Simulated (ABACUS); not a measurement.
# ZrSe2 (P-3m1) in ABACUS: settings compared

Aim: see how the results for ZrSe2 move with the level of theory and the settings. Levels: PBEsol, PBE. Tasks: single point.

All numbers are computed with ABACUS 3.10.1; they aren't measurements. Logs are shortened: lines on timing, memory, paths and dates and some standing lists are left out, and cuts for length are marked.

**Experimental background.**

From “Stress-Tuned Optical Transitions in Layered 1T-MX2 (M= Hf, Zr, Sn; X= S, Se) Crystals”, 2022, arxiv:2210.12074, for a bulk crystal of ZrSe2: band gap 1.2 eV (indirect).

The runs below are set against these values where they give the same quantity.

## 1. Starting point

The structure is trigonal, space group P-3m1 (No. 164). The conventional cell has a = 3.798 Å, b = 3.798 Å, c = 6.192 Å, α = 90.00°, β = 90.00°, γ = 120.00°. Around Zr (site symmetry -3m) lie 6 Se at 2.68 Å. Around Se (site symmetry 3m) lie 3 Zr at 2.68 Å.

## 2. Single point, PBEsol

run_abacus.py

```python
"""ABACUS run from a structure file: ASE reads it, the script writes STRU, KPT and INPUT."""
import re
import subprocess
from ase.io import read
from ase.units import Bohr

atoms = read("POSCAR")
atoms = atoms[(-atoms.numbers).argsort(kind="stable")]  # ABACUS lists atoms element by element
pseudo = {'Zr': 'zr_pbe_v1.uspp.F.UPF', 'Se': 'se_pbe_v1.uspp.F.UPF'}
orbital = {}
magmoms = None
kmesh = [6, 6, 4]
params = {
    'suffix': 'ZrSe2',
    'calculation': 'scf',
    'basis_type': 'pw',
    'pseudo_dir': './',
    'symmetry': 1,
    'dft_functional': 'pbesol',
    'ecutwfc': 40,
    'pseudo_rcut': 10,
    'nspin': 1,
    'nbands': 22,
    'ks_solver': 'dav',
    'smearing_method': 'fd',
    'smearing_sigma': 0.00367493,
    'scf_thr': 1e-08,
    'scf_nmax': 100,
    'mixing_type': 'broyden',
    'mixing_beta': 0.7,
    'cal_force': 1,
    'cal_stress': 1,
    'ecutrho': 320,
    'out_chg': 1,
    'out_pot': 2,
    'out_elf': 0,
    'kpar': 4,
}

symbols = atoms.get_chemical_symbols()
elements = list(dict.fromkeys(symbols))
lines = ["ATOMIC_SPECIES"] + [f"{e} {atoms.get_masses()[symbols.index(e)]:.4f} {pseudo[e]}" for e in elements]
if orbital:
    lines += ["", "NUMERICAL_ORBITAL"] + [orbital[e] for e in elements]
lines += ["", "LATTICE_CONSTANT", f"{1 / Bohr:.10f}", "", "LATTICE_VECTORS"]
lines += [" ".join(f"{x:.10f}" for x in v) for v in atoms.cell]
lines += ["", "ATOMIC_POSITIONS", "Direct"]
for e in elements:
    lines += ["", e, "0.0", str(symbols.count(e))]
    for i, p in enumerate(atoms.get_scaled_positions(wrap=False)):
        if symbols[i] == e:
            mag = "" if magmoms is None else " mag " + " ".join(str(x) for x in (magmoms[i] if isinstance(magmoms[i], list) else [magmoms[i]]))
            lines.append(" ".join(f"{x:.10f}" for x in p) + " 1 1 1" + mag)
open("STRU", "w").write("\n".join(lines) + "\n")
open("KPT", "w").write("K_POINTS\n0\nGamma\n%d %d %d 0 0 0\n" % tuple(kmesh))
open("INPUT", "w").write("INPUT_PARAMETERS\n" + "".join(f"{k:<20s}{v}\n" for k, v in params.items()))

done = subprocess.run(['mpirun', '-np', '4', 'abacus'])
if done.returncode:
    raise SystemExit(done.returncode)
log = open("OUT.ZrSe2/running_scf.log").read()
print("final energy (eV):", re.findall(r"FINAL_ETOT_IS (\S+)", log))
```

POSCAR

```
ZrSe2
1.0
    3.7980000000      0.0000000000      0.0000000000
   -1.8990000000      3.2891644836      0.0000000000
    0.0000000000      0.0000000000      6.1920000000
Zr Se
1 2
Direct
    0.0000000000      0.0000000000      0.0000000000
    0.6666666667      0.3333333333      0.7500000000
    0.3333333333      0.6666666667      0.2500000000
```

Potentials or basis: GBRV ultrasoft 1.5 PBE, plane waves.

Started as:

```bash
$ OMP_NUM_THREADS=1 python run_abacus.py > log
```

running log:

```text
ABACUS v3.10.1

               Atomic-orbital Based Ab-initio Computation at UStc

 ------------------------------------------------------------------------------------

 READING GENERAL INFORMATION
                           global_out_dir = OUT.ZrSe2/
                           global_in_card = INPUT
                               pseudo_dir = ./
                              orbital_dir =
                                    DSIZE = 4
                                    GSIZE = 1

 READING UNITCELL INFORMATION
                                    ntype = 2
                  lattice constant (Bohr) = 1.88973
              lattice constant (Angstrom) = 1

 READING ATOM TYPE 1
                               atom label = Zr
                      L=0, number of zeta = 1
                      L=1, number of zeta = 1
                      L=2, number of zeta = 1
             number of atom for this type = 1

 READING ATOM TYPE 2
                               atom label = Se
                      L=0, number of zeta = 1
                      L=1, number of zeta = 1
                      L=2, number of zeta = 1
             number of atom for this type = 2

                        TOTAL ATOM NUMBER = 3
DIRECT COORDINATES
    atom                   x                   y                   z     mag                  vx                  vy                  vz
taud_Zr1            0.0000000000        0.0000000000        0.0000000000  0.0000        0.0000000000        0.0000000000        0.0000000000
taud_Se1            0.6666666667        0.3333333333        0.7500000000  0.0000        0.0000000000        0.0000000000        0.0000000000
taud_Se2            0.3333333333        0.6666666667        0.2500000000  0.0000        0.0000000000        0.0000000000        0.0000000000

                          Volume (Bohr^3) = 521.997
                             Volume (A^3) = 77.3519

 Lattice vectors: (Cartesian coordinate: in unit of a_0)
               +3.798                  +0                  +0
               -1.899            +3.28916                  +0
                   +0                  +0              +6.192
 Reciprocal vectors: (Cartesian coordinate: in unit of 2 pi/a_0)
            +0.263296           +0.152014                  -0
                   -0           +0.304029                  -0
                   +0                  -0           +0.161499
 The esolver type has been set to : ksdft_pw

                PAO radial cut off (Bohr) = 10

 Read in pseudopotential file is zr_pbe_v1.uspp.F.UPF
                     pseudopotential type = US
          exchange-correlation functional = PBE
                 nonlocal core correction = 1
                        valence electrons = 12
                                     lmax = 2
                           number of zeta = 5
                     number of projectors = 6
                           L of projector = 0
                           L of projector = 0
                           L of projector = 1
                           L of projector = 1
                           L of projector = 2
                           L of projector = 2
 XC functional updated to : pbesol
          exchange-correlation functional = PBESOL
                PAO radial cut off (Bohr) = 10

 Read in pseudopotential file is se_pbe_v1.uspp.F.UPF
                     pseudopotential type = US
          exchange-correlation functional = PBE
                 nonlocal core correction = 1
                        valence electrons = 6
                                     lmax = 2
                           number of zeta = 2
                     number of projectors = 6
                           L of projector = 0
                           L of projector = 0
                           L of projector = 1
                           L of projector = 1
                           L of projector = 2
                           L of projector = 2
 XC functional updated to : pbesol
          exchange-correlation functional = PBESOL
     initial pseudo atomic orbital number = 21

 SETUP THE ELECTRONS NUMBER
            electron number of element Zr = 12
      total electron number of element Zr = 12
            electron number of element Se = 6
      total electron number of element Se = 12
            AUTOSET number of electrons:  = 24
                           occupied bands = 12
                                   NBANDS = 22
                                   NLOCAL = 27

%%%%%%%%%%%%%%%%%%%%%%%%%%%%%%%%%%%%%%%%%%%%%%%%%%%%%%%%%%%%%%%%%%%%%%%%%%%%%%%%%%%%%%%%%%%%%%%%%%%%%%%%%%
 Warning: the number of valence electrons in pseudopotential > 4 for Zr: [Kr] 4d2 5s2
 Pseudopotentials with additional electrons can yield (more) accurate outcomes, but may be less efficient.
 If you're confident that your chosen pseudopotential is appropriate, you can safely ignore this warning.
%%%%%%%%%%%%%%%%%%%%%%%%%%%%%%%%%%%%%%%%%%%%%%%%%%%%%%%%%%%%%%%%%%%%%%%%%%%%%%%%%%%%%%%%%%%%%%%%%%%%%%%%%%

 SETUP THE PLANE WAVE BASIS
[... 93 lines left out ...]
                                   nkstot = 144
                       right hand lattice = 1
(for reciprocal lattice: )
                             BRAVAIS TYPE = 4
                     BRAVAIS LATTICE NAME = 04. Hexagonal cell
                                    ibrav = 4
                       right hand lattice = 1
(for k-lattice: )
                             BRAVAIS TYPE = 4
                     BRAVAIS LATTICE NAME = 04. Hexagonal cell
                                    ibrav = 4
                       right hand lattice = 1
                        ROTATION MATRICES = 24
                               nkstot_ibz = 24
K-POINTS REDUCTION ACCORDING TO SYMMETRY
     IBZ    DIRECT_X    DIRECT_Y    DIRECT_Z  WEIGHT  ibz2bz
       1  0.00000000  0.00000000  0.00000000  0.0069       0
       2 -0.16666667  0.16666667  0.00000000  0.0417       1
       3 -0.33333333  0.33333333  0.00000000  0.0417       2
       4  0.50000000  0.50000000  0.00000000  0.0208       3
       5 -0.16666667  0.33333333  0.00000000  0.0417       7
       6  0.50000000  0.33333333  0.00000000  0.0833       8
[... 16 lines left out ...]
      23  0.50000000  0.33333333  0.50000000  0.0833      80
      24  0.33333333  0.33333333  0.50000000  0.0139      86

                               nkstot now = 24
[... K-POINTS DIRECT COORDINATES: 24 rows ...]

           k-point number in this process = 6
       minimum distributed K point number = 6
[... stars of the k points ...]

[... K-POINTS CARTESIAN COORDINATES: 6 rows ...]

[... K-POINTS DIRECT COORDINATES: 6 rows ...]

 SETUP PLANE WAVES FOR WAVE FUNCTIONS
     energy cutoff for wavefunc (unit:Ry) = 40
              fft grid for wave functions = [ 30, 30, 48 ]
                    number of plane waves = 3309
                         number of sticks = 187

 PARALLEL PW FOR WAVE FUNCTIONS
     PROC   COLUMNS(POT)             PW
        1            187           3309
 --------------- sum -------------------
        1            187           3309

 SETUP NONLOCAL PSEUDOPOTENTIALS IN PLANE WAVE BASIS
 Zr non-local projectors:
 projector 1 L=0
 projector 2 L=0
 projector 3 L=1
 projector 4 L=1
 projector 5 L=2
 projector 6 L=2
 Se non-local projectors:
 projector 1 L=0
 projector 2 L=0
 projector 3 L=1
 projector 4 L=1
 projector 5 L=2
 projector 6 L=2
      TOTAL NUMBER OF NONLOCAL PROJECTORS = 54

 Init Non-Local PseudoPotential table :
 Init Non-Local-Pseudopotential done.

                                     npwx = 2249

 Make real space PAO into reciprocal space.
       max mesh points in Pseudopotential = 709
     dq(describe PAO in reciprocal space) = 0.01
                                    max q = 763

 number of pseudo atomic orbitals for Zr is 5
WARNING: norm of atomic wavefunction # 3 of atomic type Zr is 0.999925, renormalized
WARNING: norm of atomic wavefunction # 4 of atomic type Zr is 0.999537, renormalized
WARNING: norm of atomic wavefunction # 5 of atomic type Zr is 0.987053, renormalized

 number of pseudo atomic orbitals for Se is 2
WARNING: norm of atomic wavefunction # 2 of atomic type Se is 0.999991, renormalized

 -------------------------------------------
 SELF-CONSISTENT
 -------------------------------------------
                                 init_chg = atomic

 PW ALGORITHM --------------- ION=   1  ELEC=   1--------------------------------

 Notice: Threshold on eigenvalues was too large.
 hsover_error=0.24 > DRHO=0.120051
 Origin diag ethr = 0.01
 New diag ethr = 0.000500212

 Density error is 0.119860837866
                          Error Threshold = 0.000500212449217
----------------------------------------------------------
     Energy           Rydberg                 eV
----------------------------------------------------------
 E_KohnSham     -185.7928926539      -2527.8419879958
 E_Harris       -186.7561507424      -2540.9477866432
 E_Fermi        0.5266638986         7.1656299525
----------------------------------------------------------
[... 75 lines left out ...]
 Density error is 1.20556394768e-09
                          Error Threshold = 1.59796867205e-10
----------------------------------------------------------
     Energy           Rydberg                 eV
----------------------------------------------------------
 E_KohnSham     -185.8261682275      -2528.2947254007
 E_KS(sigma->0) -185.8261366680      -2528.2942960115
 E_Harris       -185.8259083392      -2528.2911894395
 E_band         -12.5229924405       -170.3840532015
 E_one_elec     -49.1612175715       -668.8726795908
 E_Hartree      32.7414522185        445.4703109664
 E_xc           -76.3663934181       -1039.0180861955
 E_Ewald        -93.0399463374       -1265.8734118024
 E_entropy(-TS) -0.0000631190        -0.0008587784
 E_descf        0.0000000000         0.0000000000
 E_exx          0.0000000000         0.0000000000
 E_Fermi        0.5382620915         7.3234314624
----------------------------------------------------------

 charge density convergence is achieved
 final etot is -2528.2947254 eV
 EFERMI = 7.3234314624 eV
The vacuum level is 12.079062659 eV

 STATE ENERGY(eV) AND OCCUPATIONS    NSPIN == 1
 1/6 kpoint (Cartesian) = 0.0000 0.0000 0.0000 (2249 pws)
       1       -42.1406      0.0138889
       2       -20.2447      0.0138889
       3       -20.1277      0.0138889
       4       -20.1277      0.0138889
       5       -6.06948      0.0138889
       6       -4.80104      0.0138889
[... 134 lines left out ...]
      21        16.7226    3.81950e-83
      22        17.0988    2.05895e-86

------------------------------------------------------------------------------------------
 TOTAL-FORCE (eV/Angstrom)
------------------------------------------------------------------------------------------
                       Zr1         0.0000000000         0.0000000000         0.0000000000
                       Se1         0.0000000000         0.0000000000        -0.0960265857
                       Se2         0.0000000000         0.0000000000         0.0960265857
------------------------------------------------------------------------------------------

----------------------------------------------------------------
 TOTAL-STRESS (KBAR)
----------------------------------------------------------------
       -16.6114493306        -0.0000000000         0.0000000000
         0.0000000000       -16.6114493303        -0.0000000000
         0.0000000000        -0.0000000000         1.7945910489
----------------------------------------------------------------
 TOTAL-PRESSURE: -10.476103 KBAR

 --------------------------------------------
 !FINAL_ETOT_IS -2528.2947254006630828 eV
 --------------------------------------------
```

Run time: 56 s. Hardware: 4 MPI ranks of Intel Xeon Platinum 8488C (Sapphire Rapids), shared host; peak memory 1 GiB.

Results:

```yaml
Free_energy: -2528.2947 eV
Pressure: -1.0 GPa
Largest_force: 0.096 eV/Å
Band_gap_on_the_k_mesh: 0.31 eV, indirect (least direct gap 1.00 eV)
```

Forces on the atoms (eV/Å):
```
Zr   0.000  0.000  0.000
Se   0.000  0.000 -0.096
Se   0.000  0.000  0.096
```

Levels at points of the mesh, in eV from the valence-band top:
```csv
k point,band 10,band 11,band 12,band 13,band 14,band 15
"(0.00, 0.00, 0.00)",-0.05,-0.05,0.00,1.00,1.00,1.53
"(0.50, 0.50, 0.00)",-2.52,-2.16,-1.37,0.51,2.48,2.82
"(0.00, 0.00, 0.50)",-2.10,-0.22,-0.22,0.97,0.97,1.91
"(0.50, 0.50, 0.50)",-2.54,-1.06,-0.99,0.31,2.48,2.80
```

Caveat: the potentials were made for another functional, which shifts forces and pressure; this functional lacks dispersion, which binds the layers, so the pressure and a relaxed spacing across them are unreliable.

## 3. Single point, PBE

INPUT

```
INPUT_PARAMETERS
suffix              ZrSe2
calculation         scf
basis_type          lcao
pseudo_dir          ./
orbital_dir         ./
symmetry            1
dft_functional      pbe
ecutwfc             100
pseudo_rcut         10
nspin               1
nbands              27
ks_solver           genelpa
smearing_method     fd
smearing_sigma      0.00367493
scf_thr             1e-07
scf_nmax            100
mixing_type         broyden
mixing_beta         0.7
cal_force           1
cal_stress          1
out_mul             1
```

STRU

```
ATOMIC_SPECIES
Zr 91.2240 Zr.upf
Se 78.9710 Se.upf

NUMERICAL_ORBITAL
Zr_confined-atom_8au_3s2p2d1f.orb
Se_confined-atom_7au_2s2p2d.orb

LATTICE_CONSTANT
1.8897261246

LATTICE_VECTORS
3.7980000000 0.0000000000 0.0000000000
-1.8990000000 3.2891644836 0.0000000000
0.0000000000 0.0000000000 6.1920000000

ATOMIC_POSITIONS
Direct

Zr
0.0
1
0.0000000000 0.0000000000 0.0000000000 1 1 1

Se
0.0
2
0.6666666667 0.3333333333 0.7500000000 1 1 1
0.3333333333 0.6666666667 0.2500000000 1 1 1
```

KPT

```
K_POINTS
0
Gamma
8 8 5 0 0 0
```

Potentials or basis: PseudoDojo NC SR 0.4.1 PBE standard, DZP LCAO (the cutoffs set its grid).

Started as:

```bash
$ OMP_NUM_THREADS=1 mpirun -np 4 abacus > log
```

It took 7 s on 4 MPI ranks of AMD EPYC 7B13 (Zen 3), shared host; peak memory 0.48 GiB.

The run converged. Its results:

```
Free energy            : -7979.2879 eV
Pressure               : 2.5 GPa
Largest force          : 0.405 eV/Å
Band gap on the k mesh : 0.41 eV, indirect (least direct gap 1.04 eV)
Mulliken charges       : Zr +0.59; Se -0.29 e
```

Forces in eV/Å, atoms in the order of the input:
```
Zr   0.000  0.000  0.000
Se   0.000  0.000 -0.405
Se   0.000  0.000  0.405
```

Stress tensor (GPa, compression positive):
```
1.93 0.00 0.00
0.00 1.93 0.00
0.00 0.00 3.66
```

Levels at points of the mesh, in eV from the valence-band top:
```
           k point  band 19  band 20  band 21  band 22  band 23  band 24  band 25  band 26
(0.00, 0.00, 0.00)    -2.76    -0.07    -0.07     0.00     1.04     1.04     1.57     4.36
(0.50, 0.50, 0.00)    -2.68    -2.53    -2.14    -1.38     0.56     2.50     2.84     4.88
```

Caveat: the atomic orbitals were generated for these runs and aren't a published set; Mulliken charges move with the basis; an odd mesh through Γ misses points on the zone boundary, where band edges often lie; this functional lacks dispersion, which binds the layers, so the pressure and a relaxed spacing across them are unreliable; the basis of atomic orbitals isn't converged, which shifts pressures, moduli and gaps.

[end of part 1 of 2]
